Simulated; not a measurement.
FeO2: the effect of functional

FeO2:

```
Fe O
1.0
     1.50576    0.86935    4.95373
    -1.50576    0.86935    4.95373
     0.00000   -1.73870    4.95373
Fe O
1 2
Direct
  0.50000 0.50000 0.50000
  0.23208 0.23208 0.23208
  0.76792 0.76792 0.76792
```

The cell comes from a database or a generator and needn't be the stable form of this composition.

The cell isn't the ideal one: volume scaled by 1.02.

Alike in all runs:

* Program: an electronic-structure code
* Task: single point
* Potentials or basis: built-in PAW
* Cutoff: 420 eV (not typed: the program's choice for these potentials)
* k mesh: 10 × 10 × 10
* Occupations: fermi-dirac, width 0.05 eV
* Spin: collinear spin, ferromagnetic start
* Starting moments: [3.0, 0.0, 0.0] μB

```tsv
functional	pressure (GPa)	largest force (eV/Å)
LDA	-30.9	2.17
PBE	-21.0	1.45
PBEsol	?	?
```

Q: What does the run with functional PBEsol give?

A: Pressure -26.1 GPa; largest force 1.79 eV/Å.

Caveats: a cell with one magnetic atom can't hold antiferromagnetic order, which such compounds often take; forces of over 1 eV/Å show positions far from the minimum, so gaps and moduli don't describe the material at rest; the PAW data sets come from PBE, with cores solved anew for the run's functional, which leaves a small shift of forces and pressure (some runs).

Wall times with 3 atoms in the input: PBEsol single point, 12 s; PBE single point, 12 s; LDA single point, 13 s. They ran on one thread of Intel Xeon at 2.3 GHz. Launch command: `dft run input.yaml --threads 1 --pin off --max-ram 3584MiB --backend cpu --events-out ev --progress --plain --runs-dir out`. Each time covers all that its run computed. The hosts were shared, so the times are rough. The program was a development build.
